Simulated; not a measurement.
Rb2MgF4 (I4/mmm) from a database of computed structures, relaxed with r2SCAN. The symmetry is I4/mmm (No. 139, tetragonal); conventional cell a = 4.052 Å, c = 13.788 Å, 16.17 Å³ an atom. Around Rb lie 9 F at 2.85–2.88 Å; around Mg lie 6 F at 1.99–2.03 Å; around F lie 2 Mg at 2.03 Å and 4 Rb at 2.88 Å; around F lie 1 Mg at 1.99 Å and 5 Rb at 2.85–2.87 Å.

4 runs of the program on this cell differ in the functional (and in the settings that go with it). Levels are in eV from each run's valence top; v1 is the last filled band, c1 the first empty one.

Run A, mean stress +2.9 GPa (compression positive):

| point | v4 | v3 | v2 | v1 | c1 | c2 |
| --- | --- | --- | --- | --- | --- | --- |
| Γ | -0.32 | -0.27 | -0.15 | -0.15 | 6.53 | 8.72 |
| X | -0.25 | -0.11 | -0.04 | 0.00 | 8.54 | 9.00 |
| P | -0.27 | -0.11 | -0.02 | -0.02 | 8.74 | 8.74 |
| N | -0.66 | -0.41 | -0.36 | -0.08 | 8.76 | 8.90 |

Run B, mean stress +1.1 GPa (compression positive):

| point | v4 | v3 | v2 | v1 | c1 | c2 |
| --- | --- | --- | --- | --- | --- | --- |
| Γ | -0.31 | -0.25 | -0.14 | -0.14 | 8.61 | 10.75 |
| X | -0.23 | -0.14 | -0.02 | 0.00 | 10.59 | 11.03 |
| P | -0.25 | -0.14 | -0.01 | -0.01 | 10.78 | 10.78 |
| N | -0.68 | -0.41 | -0.35 | -0.09 | 10.81 | 10.94 |

Run C, mean stress 0.0 GPa (compression positive):

| point | v4 | v3 | v2 | v1 | c1 | c2 |
| --- | --- | --- | --- | --- | --- | --- |
| Γ | -0.31 | -0.26 | -0.15 | -0.15 | 7.31 | 9.29 |
| X | -0.24 | -0.14 | -0.03 | 0.00 | 9.17 | 9.58 |
| P | -0.26 | -0.14 | -0.02 | -0.02 | 9.35 | 9.35 |
| N | -0.64 | -0.40 | -0.36 | -0.08 | 9.40 | 9.52 |

Run D, mean stress +1.0 GPa (compression positive):

| point | v4 | v3 | v2 | v1 | c1 | c2 |
| --- | --- | --- | --- | --- | --- | --- |
| Γ | -0.31 | -0.24 | -0.14 | -0.14 | 9.37 | 11.54 |
| X | -0.23 | -0.14 | -0.02 | 0.00 | 11.37 | 11.82 |
| P | -0.25 | -0.14 | -0.01 | -0.01 | 11.57 | 11.57 |
| N | -0.68 | -0.41 | -0.35 | -0.09 | 11.60 | 11.74 |

Problem. Match the runs to PBE, r2SCAN, HSE06, PBE0.

Solution. A is PBE, B is HSE06, C is r2SCAN, D is PBE0. In order of the gap: PBE 6.53, r2SCAN 7.31, HSE06 8.61, PBE0 9.37 eV. The stress vanishes for r2SCAN, which relaxed the cell.

No spin polarisation and no zero-point or thermal motion.

Spin-orbit coupling is left out.

The stress of a hybrid is loosely converged in these runs.

Wall time of the runs with 7 atoms in the input: PBE band structure, 5.3 s; r2SCAN single point, 8.5 s; PBE relaxation, 29 s; r2SCAN relaxation, 41 s; PBE0 single point, 2.8 min; HSE06 single point, 3.3 min. They ran on 4 threads of Arm Neoverse V2. Launch command: `dft run input.yaml --threads 4 --pin off --max-ram 5529MiB --backend cpu --events-out ev --progress --plain --runs-dir out`. The times give a sense of scale, and aren't a controlled comparison. The hosts were shared, and the program was a development build.
